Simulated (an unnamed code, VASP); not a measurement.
# LiH: VASP beside the unnamed code

```xyz
2
Lattice="2.5073 0.0000 0.0000 0.0000 2.5073 0.0000 0.0000 0.0000 2.5073" Properties=species:S:1:pos:R:3 pbc="T T T"
Li    0.0000    0.0000    0.0000
H     1.2537    1.2537    1.2537
```

Alike in both runs: functional PBE; k mesh 12 × 12 × 12; occupations gaussian, width 0.02 eV; no spin polarisation.

The unnamed code relaxed the structure, and its values are those at the end. VASP's run is a single point on that final structure, the one shown.

|  | VASP | unnamed code |
| --- | --- | --- |
| version | VASP 6.6.1 | unnamed code |
| potentials or method | VASP PAW PBE potentials, release 64 (Li_sv, H) | scalar-relativistic, plane waves, PAW |
| plane-wave cutoff (eV) | 520 | 420 |
| valence electrons in the cell | 4 | 4 |

|  | VASP | unnamed code | unnamed code less VASP |
| --- | --- | --- | --- |
| gap on the k mesh at the Fermi level (eV) | 0.73 | 0.71 | -0.025 |
| least direct gap on the mesh (eV) | 4.21 | 4.21 | +0.004 |

 A k mesh can miss the band edges.

Time and hardware:

|  | VASP | unnamed code |
| --- | --- | --- |
| wall time | not given | 1.7 s |
| run on | 1 core | 1 thread |
| processor | Intel Xeon 6975P-C | Arm Neoverse V1 |
| launch command | `mpirun -np 1 vasp_std > vasp.out` | `dft run input.yaml --threads 1 --pin off --max-ram 2560MiB --backend cpu --events-out ev --progress --plain --runs-dir out` |

Each time is that of a single run on a host shared with other jobs, which can slow it. The unnamed code's time covers its whole relaxation, of 2 steps. The unnamed code was a development build. These times show the scale of the cost.
